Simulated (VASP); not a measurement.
# C (Fd-3m) in VASP: a series of runs

One crystal, C, is run at these levels: LDA; tasks: single point.

All numbers are computed with VASP 6.6.1; they aren't measurements. Logs are shortened: lines on timing, memory, paths and dates and some standing lists are left out, and cuts for length are marked.

## (1) The undisturbed crystal

Symmetry: Fd-3m, No. 227, cubic system. Conventional cell: a = 3.567 Å, b = 3.567 Å, c = 3.567 Å, α = 90.00°, β = 90.00°, γ = 90.00°. Around C (site symmetry -43m) lie 4 C at 1.54 Å.

This isn't the form of C at room conditions, which is graphite.

## (2) Single point, LDA (grid = ENCUT=400 dk=0.9 cell=2x2x1 ISMEAR=0 SIGMA=0.05 LREAL=Auto EDIFF=1e-06)

Input file INCAR:

```
SYSTEM = C
PREC = Accurate
ENCUT = 400
EDIFF = 1E-6
ISMEAR = 0
SIGMA = 0.05
LREAL = Auto
LASPH = .True.
NELM = 120
ALGO = Fast
ISIF = 2
LWAVE = .False.
LCHARG = .False.
NBANDS = 24
```

Input file KPOINTS:

```
regular mesh
0
Gamma
  4 4 4
  0 0 0
```

Input file POSCAR:

```
C
1.0
    0.0000000000      3.5667400000      3.5667400000
    3.5667400000      0.0000000000      3.5667400000
    1.7833700000      1.7833700000      0.0000000000
C
8
Direct
    0.3750000000      0.3750000000      0.7500000000
    0.3750000000      0.8750000000      0.7500000000
    0.8750000000      0.3750000000      0.7500000000
    0.8750000000      0.8750000000      0.7500000000
    0.2500000000      0.2500000000      0.5000000000
    0.2500000000      0.7500000000      0.5000000000
    0.7500000000      0.2500000000      0.5000000000
    0.7500000000      0.7500000000      0.5000000000
```

Potentials or basis: VASP PAW LDA potentials, release 64 (C).

Launch:

```bash
$ cat potpaw_LDA.64/C/POTCAR > POTCAR
$ mpirun -np 1 vasp_std > vasp.out
```

OUTCAR:

```text
SYSTEM = C
   PREC = Accurate
   ENCUT = 400
   EDIFF = 1E-6
   ISMEAR = 0
   LREAL = Auto
   LASPH = .True.
   NELM = 120
   ISIF = 2

 Found     21 irreducible k-points:

 Following reciprocal coordinates:
            Coordinates               Weight
  0.000000  0.000000  0.000000      1.000000
  0.250000  0.000000  0.000000      4.000000
  0.500000  0.000000  0.000000      2.000000
  0.250000  0.250000  0.000000      2.000000
  0.500000  0.250000  0.000000      4.000000
 -0.250000  0.250000  0.000000      2.000000
   k-points           NKPTS =     21   k-points in BZ     NKDIM =     21   number of bands    NBANDS=     24
   number of dos      NEDOS =    301   number of ions     NIONS =      8
   total plane-waves  NPLWV =  20736
   dimension x,y,z NGX =    36 NGY =   36 NGZ =   16
   dimension x,y,z NGXF=    72 NGYF=   72 NGZF=   32
   ions per type =               8
   NGX,Y,Z   is equivalent  to a cutoff of  11.86, 11.86, 10.55 a.u.
   NGXF,Y,Z  is equivalent  to a cutoff of  23.73, 23.73, 21.09 a.u.
 SYSTEM =  C
   PREC   = accura    normal or accurate (medium, high low for compatibility)
   ISTART =      0    job   : 0-new  1-cont  2-samecut
   ICHARG =      2    charge: 1-file 2-atom 10-const
   ISPIN  =      1    spin polarized calculation?
   LNONCOLLINEAR =      F non collinear calculations
   LSORBIT =      F    spin-orbit coupling
   LASPH  =      T    aspherical Exc in radial PAW
   ENCUT  =  400.0 eV  29.40 Ry    5.42 a.u.   8.23  8.23  4.11*2*pi/ulx,y,z
   NELM   =    120;   NELMIN=  2; NELMDL= -5     # of ELM steps
   EDIFF  = 0.1E-05   stopping-criterion for ELM
   LREAL  =      T    real-space projection
   EDIFFG = 0.1E-04   stopping-criterion for IOM
   NSW    =      0    number of steps for IOM
   IBRION =     -1    ionic relax: 0-MD 1-quasi-New 2-CG
   NFREE  =      0    steps in history (QN), initial steepest desc. (CG)
   ISIF   =      2    stress and relaxation
   ISYM   =      2    0-nonsym 1-usesym 2-fastsym
   POTIM  = 0.5000    time-step for ionic-motion
   TEBEG  =    0.0;   TEEND  =   0.0 temperature during run
   PSTRESS=    0.0 pullay stress
   NELECT =      32.0000    total number of electrons
   NUPDOWN=      -1.0000    fix difference up-down
   EMIN   =  10.00;   EMAX   =-10.00  energy-range for DOS
   EFERMI =   0.00;   METHOD = LEGACY
   ISMEAR =     0;   SIGMA  =   0.05  broadening in eV -4-tet -1-fermi 0-gaus
   EFERMI_NEDOS =   21; number of points for ismear=-14 and -15
   IALGO  =     68    algorithm
   IMIX   =      4    mixing-type and parameters
     AMIX     =   0.40;   BMIX     =  1.00
     AMIX_MAG =   1.60;   BMIX_MAG =  1.00
  volume/ion in A,a.u.               =       5.67        38.28
  Fermi-wavevector in a.u.,A,eV,Ry     =   1.457203  2.753714 28.891161  2.123440
  Thomas-Fermi vector in A             =   2.574032
   LORBIT       =      0    0 simple, 1 ext, 2 COOP (PROOUT), +10 PAW based schemes
   GGA     = CA    functional components
   LHFCALC =     F    Hartree Fock is set to
   AEXX    =    0.0000 exact exchange contribution
   IVDW    =     0    specifies the selected vdW correction
   LEPSILON=     F    determine dielectric tensor
   LRPA    =     F    only Hartree local field effects (RPA)
 non-spin polarized calculation
 RMM-DIIS sequential band-by-band and
 Gauss-broadening in eV      SIGMA  =   0.05
  energy-cutoff  :      400.00
  volume of cell :       45.37
 maximum number of plane-waves:       844
 NGX is ok and might be reduce to    36
   NGX = 17   NGY = 17   NGZ =  9

 number of electron      32.0000001 magnetization

 Free energy of the ion-electron system (eV)
  ---------------------------------------------------
  ext. energy  EPLUGINS =         0.00000000
  ---------------------------------------------------
  free energy    TOTEN  =       -80.90116014 eV

  energy without entropy =      -80.90116014  energy(sigma->0) =      -80.90116014

 E-fermi :  10.0197     XC(G=0): -13.4985

 val. band max:        9.7508764192   @ k =   0.0000   0.0000   0.0000
 cond. band min:      13.8263281793   @ k =   0.2500   0.2500   0.0000
 fundamental gap:      4.0754517601
 Fermi energy:        10.0196944164

 k-point     1 :       0.0000    0.0000    0.0000
  band No.  band energies     occupation
      1     -11.5952      2.00000
      2      -5.7551      2.00000
      3      -5.7551      2.00000
      4      -3.6334      2.00000
      5      -3.6334      2.00000
      6      -2.8872      2.00000
[... 16 lines left out ...]
     23      18.1177      0.00000
     24      18.1212      0.00000

 k-point     2 :       0.2500    0.0000    0.0000
  band No.  band energies     occupation
      1     -11.1633      2.00000
      2      -7.8079      2.00000
      3      -5.8395      2.00000
      4      -4.5769      2.00000
      5      -2.7829      2.00000
      6      -0.8797      2.00000
[... 16 lines left out ...]
     23      18.0515      0.00000
     24      18.0558      0.00000

 k-point     3 :       0.5000    0.0000    0.0000
  band No.  band energies     occupation
      1      -9.8804      2.00000
      2      -9.8804      2.00000
      3      -5.5601      2.00000
      4      -5.5601      2.00000
      5      -0.9700      2.00000
      6      -0.9700      2.00000
[... 16 lines left out ...]
     23      17.9240      0.00000
     24      17.9240      0.00000

 k-point     4 :       0.2500    0.2500    0.0000
  band No.  band energies     occupation
      1     -11.0196      2.00000
      2      -6.6306      2.00000
      3      -6.6306      2.00000
      4      -6.5430      2.00000
      5      -1.7595      2.00000
      6      -1.7595      2.00000
[... 16 lines left out ...]
     23      17.8861      0.00000
     24      18.8364      0.00000

 k-point     5 :       0.5000    0.2500    0.0000
  band No.  band energies     occupation
      1     -10.0208      2.00000
      2      -8.8977      2.00000
      3      -7.7813      2.00000
      4      -4.8408      2.00000
      5      -1.7950      2.00000
      6       2.0226      2.00000
[... 16 lines left out ...]
     23      19.1177      0.00000
     24      19.3281      0.00000

 k-point     6 :      -0.2500    0.2500    0.0000
  band No.  band energies     occupation
      1     -10.4479      2.00000
      2      -8.2064      2.00000
      3      -8.2064      2.00000
      4      -3.0430      2.00000
      5      -1.8605      2.00000
      6       0.3657      2.00000
[... 16 lines left out ...]
     23      19.7689      0.00000
     24      19.8212      0.00000

 [... further k-points ...]

------------------------ aborting loop because EDIFF is reached ----------------------------------------

  FORCE on cell =-STRESS in cart. coord.  units (eV):
  Direction    XX          YY          ZZ          XY          YZ          ZX
  --------------------------------------------------------------------------------------
  -------------------------------------------------------------------------------------
  Total       -4.2381193     -4.2381193     -4.5410973      0.2913919      0.0000000      0.0000000
  in kB     -149.6474796   -149.6474796   -160.3455960     10.2890133      0.0000000      0.0000000
  external PRESSURE =    -153.2135184 kB  Pullay stress =       0.0000000 kB

 VOLUME and BASIS-vectors are now :
 -----------------------------------------------------------------------------
  energy-cutoff  :      400.00
  volume of cell :       45.37
      direct lattice vectors                 reciprocal lattice vectors
     0.000000000  3.566740000  3.566740000    -0.140184034  0.140184034  0.140184034
     3.566740000  0.000000000  3.566740000     0.140184034 -0.140184034  0.140184034
     1.783370000  1.783370000  0.000000000     0.280368067  0.280368067 -0.280368067

 POSITION                                       TOTAL-FORCE (eV/Angst)
 -----------------------------------------------------------------------------------
      2.67505      2.67505      2.67505        -0.000000     -0.000000     -0.029364
      4.45843      2.67505      4.45843        -0.000000     -0.000000     -0.029364
      2.67505      4.45843      4.45843        -0.000000     -0.000000     -0.029364
      4.45843      4.45843      6.24179        -0.000000     -0.000000     -0.029364
      1.78337      1.78337      1.78337         0.000000      0.000000      0.029364
      3.56674      1.78337      3.56674         0.000000      0.000000      0.029364
      1.78337      3.56674      3.56674         0.000000      0.000000      0.029364
      3.56674      3.56674      5.35011         0.000000      0.000000      0.029364
 -----------------------------------------------------------------------------------
    total drift:                               -0.000000     -0.000000      0.000000

  FREE ENERGIE OF THE ION-ELECTRON SYSTEM (eV)
  ---------------------------------------------------
  free  energy   TOTEN  =       -80.9011601357 eV

  energy  without entropy=      -80.9011601357  energy(sigma->0) =      -80.90116014
```

stdout:

```text
POSCAR found type information on POSCAR C
 POSCAR found :  1 types and       8 ions
 scaLAPACK will be used
 -----------------------------------------------------------------------------
|                                                                             |
|                                                                             |
|     You have a (more or less) 'small supercell' and for smaller cells       |
|     it is recommended to use the reciprocal-space projection scheme!        |
|     The real-space optimization is not efficient for small cells and it     |
|     is also less accurate ...                                               |
|     Therefore, set LREAL=.FALSE. in the INCAR file.                         |
|                                                                             |
 -----------------------------------------------------------------------------

 LDA part: xc-table for (Slater(with rela. corr.)+CA(PZ))
 , standard interpolation
 POSCAR, INCAR and KPOINTS ok, starting setup
 FFT: planning ... GRIDC
 FFT: planning ... GRID_SOFT
 FFT: planning ... GRID
 WAVECAR not read
 entering main loop
```

Wall time 16 s (1 thread of Intel Xeon 6975P-C (Granite Rapids), shared host); peak memory 0.13 GiB.

The run converged, but some of its settings lie outside the range that counts as converged, so its numbers aren't taken as properties of the crystal.

What came out:

```yaml
Free_energy: -80.9012 eV
Band_gap_on_the_k_mesh: 4.08 eV
```

Caveat: the k mesh is coarse (spacing up to 0.76 Å⁻¹), so the values aren't converged; the cutoff is under 1.25 times the usual one of these potentials, so pressure, stress and relaxed cells hold a basis-set (Pulay) error; the result breaks the symmetry of the cell; the run breaks the cell's symmetry a little.

## (3) Single point, LDA (grid = ENCUT=400 dk=0.6 cell=2x2x1 ISMEAR=0 SIGMA=0.05 LREAL=Auto EDIFF=1e-06)

INCAR is that of step 2.

Input file KPOINTS:

```
regular mesh
0
Gamma
  6 6 6
  0 0 0
```

POSCAR is that of step 2.

Potentials or basis: VASP PAW LDA potentials, release 64 (C).

Launch:

```bash
$ cat potpaw_LDA.64/C/POTCAR > POTCAR
$ mpirun -np 1 vasp_std > vasp.out
```

Run time: 43 s. Hardware: 1 thread of Intel Xeon 6975P-C (Granite Rapids), shared host; peak memory 0.15 GiB.

The run converged, but some of its settings lie outside the range that counts as converged, so its numbers aren't taken as properties of the crystal.

What came out:

```
Free energy            : -80.9825 eV
Band gap on the k mesh : 4.11 eV
```

Caveat: the k mesh is coarse (spacing up to 0.51 Å⁻¹), so the values aren't converged; the cutoff is under 1.25 times the usual one of these potentials, so pressure, stress and relaxed cells hold a basis-set (Pulay) error; the run breaks the cell's symmetry a little.
